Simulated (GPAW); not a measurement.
# SnS in GPAW: the effect of functional

Crystal: SnS.

```
Sn S
1.0
     0.00000    3.26514    3.26514
     3.26514    0.00000    3.26514
     3.26514    3.26514    0.00000
Sn S
1 1
Direct
  0.00000 0.00000 0.00000
  0.25000 0.25000 0.25000
```

Measurements of this composition are mostly on another form, of space group No. 62.

Alike in all runs:

```yaml
Program: GPAW 26.7.0
Task: dielectric tensor
Cutoff: 450 eV
Basis: pw
k_mesh: 6 × 6 × 6
Occupations: fermi-dirac, width 0.001 eV
Spin: no spin polarisation
```

```csv
functional,potentials or basis,dielectric constant (mean)
LDA,the program's PAW data sets (release 1.2.1) made for this functional,10.19
AM05,PAW data sets generated in the run's folder for this functional,?
PBEsol,PAW data sets generated in the run's folder for this functional,9.79
GLLB-SC,the program's PAW data sets (release 1.2.1) made for this functional,7.05
```

**Question.** What does the run with functional AM05 give?

**Answer.** Dielectric constant 9.04 mean.

Caveats: the long-wavelength limit can be off by a per cent or two; a model potential gives levels but no total energy (some runs); response on these states lacks terms of the Hamiltonian (some runs).

Runs at the PBE level aren't shown here.

Timing: 4 timed runs behind this (inputs of 2 atoms) needed 3.3 to 3.4 min of wall time each, on one thread of Arm Neoverse V2. The hosts were shared with other jobs.
